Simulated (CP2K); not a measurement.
ScS:

```xyz
2
Lattice="3.6529 0.0000 0.0000 1.8265 3.1635 0.0000 1.8265 1.0545 2.9826" Properties=species:S:1:pos:R:3 pbc="T T T"
Sc    3.6529    2.1090    1.4913
S     0.0000    0.0000    0.0000
```

Base run:

| Quantity | Value |
| --- | --- |
| Program | CP2K 2026.2 |
| Functional | SCAN |
| Potentials or basis | POTENTIAL_UZH Sc GTH-PBE-q11, S GTH-PBE-q6; TZVP-MOLOPT-PBE-GTH basis |
| Density cutoff | 9184 eV |
| k mesh | 9 × 9 × 9 |
| Occupations | fermi-dirac, width 0.05 eV |
| Spin | no spin polarisation |

Its results: band gap on the k mesh none (metal or under the smearing width); pressure 2.0 GPa.

Problem. The run is repeated on the same cell with these changes: functional from SCAN to PBEsol. What comes out?

Solution. Band gap on the k mesh none (metal or under the smearing width); pressure -1.0 GPa.

Caveats: the potentials were made for another functional, which shifts forces and pressure; the basis of atomic orbitals isn't converged, which shifts pressures, moduli and gaps.

Wall-clock times with 2 atoms in the input: PBEsol band structure, 47 s; SCAN band structure, 2 min. They ran on one thread of Arm Neoverse V2. The times give a sense of scale, and aren't a controlled comparison. The hosts were shared, so the times are rough.
